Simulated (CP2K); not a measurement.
MnRh:

```
CELL_PARAMETERS angstrom
3.04400 0.00000 0.00000
0.00000 3.04400 0.00000
0.00000 0.00000 3.04400
ATOMIC_POSITIONS crystal
Rh 0.50000 0.50000 0.50000
Mn 0.00000 0.00000 0.00000
```

| Quantity | Value |
| --- | --- |
| Program | CP2K 2026.2 |
| Task | single point |
| Functional | PBEsol |
| Potentials or basis | POTENTIAL_UZH Rh GTH-PBE-q17; GTH_POTENTIALS Mn GTH-PBE-q15; TZVP-MOLOPT-PBE-GTH, TZVP-MOLOPT-SR-GTH basis |
| Density cutoff | 6803 eV |
| k mesh | 9 × 9 × 9 |
| Occupations | fermi-dirac, width 0.05 eV |
| Spin | collinear spin, ferromagnetic start |
| Starting moments | [0.6, 4.0] μB |

On this cell: pressure -8.7 GPa; largest force zero by symmetry; net moment 4.09 μB per cell; site moments Rh +0.23; Mn +3.86 μB.

The same run follows on a disturbed copy (atoms moved at random, drawn with an rms of 0.05 Å):

```
Rh Mn
1.0
     3.04400    0.00000    0.00000
     0.00000    3.04400    0.00000
     0.00000    0.00000    3.04400
Rh Mn
1 1
Cartesian
  1.5745 1.4887 1.5561
  -0.0133 -0.0475 0.0317
```

Problem. What does the disturbed cell give?

Solution. The energy moves by +5.9 meV/atom; pressure -8.4 GPa; largest force 0.400 eV/Å; net moment 4.09 μB per cell; site moments Rh +0.23; Mn +3.85 μB.

Forces in eV/Å, atoms in the order of the input:
```
Rh  -0.390 -0.085 -0.014
Mn   0.349  0.126  0.022
```

Stress tensor (GPa, compression positive):
```
-8.59  0.08  0.01
 0.08 -8.32  0.00
 0.01  0.00 -8.30
```

The forces don't sum to zero, so they hold noise of the program's grid.

Caveats: the potentials were made for another functional, which shifts forces and pressure; the basis of atomic orbitals isn't converged, which shifts pressures, moduli and gaps.

Run times: of two timed runs behind this (PBEsol single point; inputs of 2 atoms), the shorter needed 4.3 min of wall time and the longer 7.8 min, on one thread of Arm Neoverse V1. Launch command: `OMP_NUM_THREADS=1 cp2k.psmp -i mnrh_scf.inp -o mnrh_scf.out`. The hosts were shared, so the times are rough.
